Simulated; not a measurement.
Ga2CoS4:

```
Ga Co S
1.0
    -2.69891    2.64599    5.25685
     2.69891   -2.64599    5.25685
     2.69891    2.64599   -5.25685
Ga Co S
2 1 4
Direct
  0.25000 0.75000 0.50000
  0.50000 0.50000 0.00000
  0.00000 0.00000 0.00000
  0.63281 0.12513 0.01147
  0.37866 0.36719 0.49232
  0.87487 0.88634 0.50768
  0.11366 0.62134 0.98853
```

The cell comes from a database or a generator and needn't be the stable form of this composition.

The cell isn't the ideal one: strained by +2 %.

A run of the program on this cell left the log below. Logs are shortened: lines on timing, memory, paths and dates and some standing lists are left out, and cuts for length are marked.

```text
Warning: output.stress: scf.convergence.dr2_threshold = 1e-7 eV (the SCF's general default) is looser than the 7e-10 eV advised for a printed stress (1e-10 eV for each atom of the cell: 7). What an SCF threshold leaves in a stress goes as its square root, and in the free energy as the threshold itself, and one threshold admits the most on a small cell: of the crystals measured, under no hybrid functional and no lock of the moments, on runs that ended without the residual-converged pass, on stresses that held no estimate of that error, the worst erred by over 100 MPa in a component at 1e-7 eV an atom and by under 5 at 1e-10. Every solve of this run answers to scf.convergence.dr2_threshold, and the tensor of one is reported: a single SCF on the reported geometry and on this run's grids (its basis.xc_grid and basis.ecutrho_ratio typed), with scf.convergence.dr2_threshold at 7e-10 eV or tighter, prints it and tightens no other solve. Else set scf.convergence.dr2_threshold to 7e-10 eV or tighter. The threshold is an SCF's pass mark: one that does not reach it within its budget of iterations ends unconverged, or closes short of it on a stop that the run arms, and scf.convergence.dr2_threshold's page says what that costs each kind of run
Warning: RAYON_NUM_THREADS=4 ignored (pool sized by the plan → 4); use --threads N
Engine: dft, aarch64-unknown-linux-gnu
Pseudopotentials: kind: paw
Pseudopotential: Ga, paw, valence charge 13, recommended cutoff 420 eV (normal), Ga.paw
Pseudopotential: Co, paw, valence charge 17, recommended cutoff 420 eV (normal), Co.paw
Pseudopotential: S, paw, valence charge 6, recommended cutoff 420 eV (normal), S.paw
Functional definition: PBE
  parameter kappa = 0.804
  parameter beta = 0.06672455060314922
  exchange = pbe_x(kappa = kappa, mu = beta*pi^2/3)
  correlation = pbe_c(beta = beta)
Crystal: 7 atoms, lattice volume = 150.163 Å³
[... 97 lines left out ...]
  max |Σ_I F_I| component: 1.22e-6 eV/Å
--- Stress (GPa, compression-positive) ---
       -1.132353       0.009178      -0.000000
        0.009200      -0.472576       0.000000
       -0.000000       0.000000      -0.483598
  P = ⅓ Tr σ = -0.6962 GPa (-6.962 kbar)
--- Band table (eV; the first three rows and the last of 78) ---
  k-point 0 ↑: bands = ["-90.3523", "-53.6845", "-53.6084", "-53.5905", "-9.0460", "-9.0413", "-9.0389", "-8.8594", "-8.8412", "-8.8392", "-8.8262", "-8.8094", "-8.7578", "-8.7282", "-7.9765", "-6.1001", "-6.0928", "-6.0802", "-1.2118", "0.3080", "1.6093", "1.9336", "1.9656", "1.9848", "2.3174", "2.3512", "2.4439", "2.8984", "3.7698", "3.8498", "3.9534", "4.5591", "5.6914", "5.7473", "5.7557", "7.6463", "8.7972", "9.1156", "10.8023", "10.8462", "11.6455", "11.7857"]
  k-point 1 ↑: bands = ["-90.3523", "-53.6845", "-53.6084", "-53.5905", "-9.0542", "-9.0455", "-9.0304", "-8.8722", "-8.8574", "-8.8436", "-8.8249", "-8.8059", "-8.7567", "-8.7281", "-7.7236", "-6.2877", "-6.2267", "-6.0883", "-1.0409", "0.0756", "1.4438", "1.5558", "1.8688", "2.2022", "2.2880", "2.5907", "2.9442", "3.1474", "3.5566", "3.8330", "4.3645", "4.6123", "4.8633", "5.3359", "5.6485", "8.4420", "9.0777", "10.0260", "10.7180", "10.9934", "11.3499", "11.5657"]
  k-point 2 ↑: bands = ["-90.3523", "-53.6845", "-53.6084", "-53.5905", "-9.0617", "-9.0557", "-9.0051", "-8.9208", "-8.8585", "-8.8478", "-8.8232", "-8.8009", "-8.7547", "-8.7281", "-7.1419", "-6.6391", "-6.3942", "-6.2333", "-0.8122", "-0.4408", "0.9848", "1.5870", "1.7750", "2.2235", "2.3717", "2.6806", "3.1313", "3.2420", "3.9506", "4.0752", "4.7116", "4.7612", "5.0291", "5.2922", "5.4978", "8.3893", "8.6733", "10.2984", "11.1567", "11.3112", "11.6939", "11.8055"]
  k-point 38 ↓: bands = ["-87.7170", "-51.0852", "-51.0352", "-51.0274", "-9.0433", "-9.0305", "-8.9877", "-8.9168", "-8.8414", "-8.8336", "-8.8151", "-8.7981", "-8.7495", "-8.7228", "-6.9508", "-6.6620", "-6.3453", "-6.0389", "-0.4507", "-0.0509", "1.4408", "2.0838", "2.1575", "2.8141", "3.0272", "3.2106", "3.5796", "3.7875", "4.2737", "4.4251", "5.5529", "5.6427", "6.6237", "6.8561", "6.9412", "8.9493", "9.1349", "10.2114", "10.7973", "11.5064", "11.5935", "12.0222"]
--- Relaxed structure (3 steps of the walk, 3 accepted, 0 SCFs on fresh bases) ---
  F+E_penalty+E_count = -16304.20475349 eV   max|allowed force component| = 8.519e-3 eV/Å
  atoms:
    - { symbol: Ga, position: [0.2500209107525239, 0.750020910752524, 0.5] }
    - { symbol: Ga, position: [0.49909772885909315, 0.49909772885909315, -2.4102275271541483e-19] }
    - { symbol: Co, position: [0.0009231418327678985, 0.0009231418327678986, 1.5371469965792683e-19] }
    - { symbol: S, position: [0.6320476260396772, 0.12272319500593903, 0.006684894321496215] }
    - { symbol: S, position: [0.37662831483590964, 0.37031600067492687, 0.4950720236793411] }
    - { symbol: S, position: [0.8752439769955859, 0.8815562911565686, 0.504927976320659] }
    - { symbol: S, position: [0.11603830068444282, 0.6253627317181809, 0.9933151056785037] }
```

Question: Write the input and the command behind it.

Answer: Relaxation of the atoms with PBE, collinear spin, ferromagnetic start. The files as run (others can give the same):

input.yaml
```yaml
crystal:
  lattice:
    - [-2.69891388, 2.645994, 5.256855]
    - [2.69891388, -2.645994, 5.256855]
    - [2.69891388, 2.645994, -5.256855]
  atoms:
    - { symbol: Ga, position: [0.25, 0.75, 0.5] }
    - { symbol: Ga, position: [0.5, 0.5, 0.0] }
    - { symbol: Co, position: [0.0, 0.0, 0.0], spin: 2.0 }
    - { symbol: S, position: [0.632808, 0.125131, 0.011471] }
    - { symbol: S, position: [0.378663, 0.367192, 0.492323] }
    - { symbol: S, position: [0.874869, 0.88634, 0.507677] }
    - { symbol: S, position: [0.11366, 0.621337, 0.988529] }
hamiltonian:
  xc: pbe
  pseudopotentials: { kind: paw }
magnetization:
  spin_polarized: true
kpoints:
  mp_grid: { grid: [5, 5, 5] }
scf:
  occupations: { method: fermi_dirac, width: 0.05 }
output:
  forces: true
  stress: true
  eigenvalues: true
  write_density: true
  write_potential: true
  elf: true
  volumetric_format: npy
relax:
  f_tol: 0.01
  max_steps: 40
```

Potentials or basis: built-in PAW.
Run with:
```sh
$ dft run input.yaml --threads 4 --pin off --max-ram 11264MiB --backend cpu --events-out ev --progress --plain --runs-dir out
```

Caveat: odd divisions of the mesh miss points on the zone boundary, where band edges often lie, so the gap on the mesh can be too wide; a cell with one magnetic atom can't hold antiferromagnetic order, which such compounds often take; the thresholds are loose for stress.

Cost: the PBE relaxation behind this (7 atoms in its input) took 52 s of wall time on 4 threads of Arm Neoverse V2, with a peak memory of 0.73 GiB. The host was shared, so the time is rough. The program was a development build.
